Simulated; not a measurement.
# Platinum, fcc under BLYP: ground state and equation of state

What does BLYP give for platinum in the fcc structure? We relax it, solve it on a dense k-mesh, switch on spin-orbit coupling, then scale the cell to 7 volumes from 88 to 112 % of the relaxed one and try a fit of the equation of state. The k-meshes are 14×14×14 for the relaxation; 22×22×22 for the dense run; 13×13×13 for spin-orbit coupling; 22×22×22 for the volumes. It starts from a deposited cell (COD).

Program: an electronic-structure code. Level of theory: DFT BLYP, plane waves (420 eV) with PAW, scalar-relativistic; PAW files made under PBE, frozen cores solved again for the functional. These are calculated values, not measurements.

## 1. The structure to begin with

The structure is cubic, space group Fm-3m (No. 225). Conventional cell: a = 3.923 Å, b = 3.923 Å, c = 3.923 Å, α = 90.00°, β = 90.00°, γ = 90.00°. Pt (site symmetry m-3m) is surrounded by 12 Pt at 2.77 Å.

Coordinates:

```
CELL_PARAMETERS angstrom
0.00000 1.96155 1.96155
1.96155 0.00000 1.96155
1.96155 1.96155 0.00000
ATOMIC_POSITIONS crystal
Pt 0.00000 0.00000 0.00000
```

## 2. Geometry optimisation

The input, input.yaml:

```yaml
crystal:
  lattice:
    - [0.0, 1.96155, 1.96155]
    - [1.96155, 0.0, 1.96155]
    - [1.96155, 1.96155, 0.0]
  atoms:
    - { symbol: Pt, position: [0.0, 0.0, 0.0] }
hamiltonian:
  xc: blyp
  pseudopotentials:
    kind: paw
    paw:
      Pt: "pseudopotentials/Pt.paw"
basis:
  ecutwfc: 420
  fft_grid_basis: typed
kpoints:
  mp_grid: { grid: [14, 14, 14], shift: [0, 0, 0] }
magnetization:
  spin_polarized: false
scf:
  occupations: { method: fermi_dirac, width: 0.1 }
relax:
  max_steps: 60
  f_tol: 0.01
  cell: {}
```

The runs that follow: Dense single point; Spin-orbit coupling switched on; The cell scaled to 88 % of its volume; The cell scaled to 92 % of its volume; The cell scaled to 96 % of its volume; The cell scaled to 100 % of its volume; The cell scaled to 104 % of its volume; The cell scaled to 108 % of its volume; The cell scaled to 112 % of its volume.

Q: Predict the outcome of this session. Wanted: space group; conventional cell; volume; shortest distance; gap on the mesh; V₀, B₀, B₀′.

The runs gave:

| quantity | value |
| --- | --- |
| space group (spins left aside) | Fm-3m (No. 225) |
| conventional cell | a = 4.053 Å |
| volume | 16.649 Å³/atom |
| shortest distance | 2.866 Å |
| against the deposited volume | +10.3 % (15.095 Å³/atom) |
| gap on the mesh | none (levels filled in part) |
| V₀, B₀, B₀′ | 16.624 Å³/atom, 199 GPa, 5.6 |

**Reading.** BLYP puts the volume 10.3 % above the deposited one. This functional tends to bind solids too weakly. Levels at the Fermi energy are filled in part, as in a metal. Totals with and without spin-orbit coupling (-35.1 eV/atom apart) can't be read as binding, since the two-component data shift the zero of energy. The fitted modulus is 199 GPa.

Cost: 10 timed runs behind this took 3.5 to 7.7 s of wall time each (median 5.2 s), on one thread (processor not recorded). For example: BLYP equation of state (7 runs), 4.1 to 6.2 s each; BLYP relaxation, 7.7 s. This isn't a like-for-like benchmark. The program was a development build.
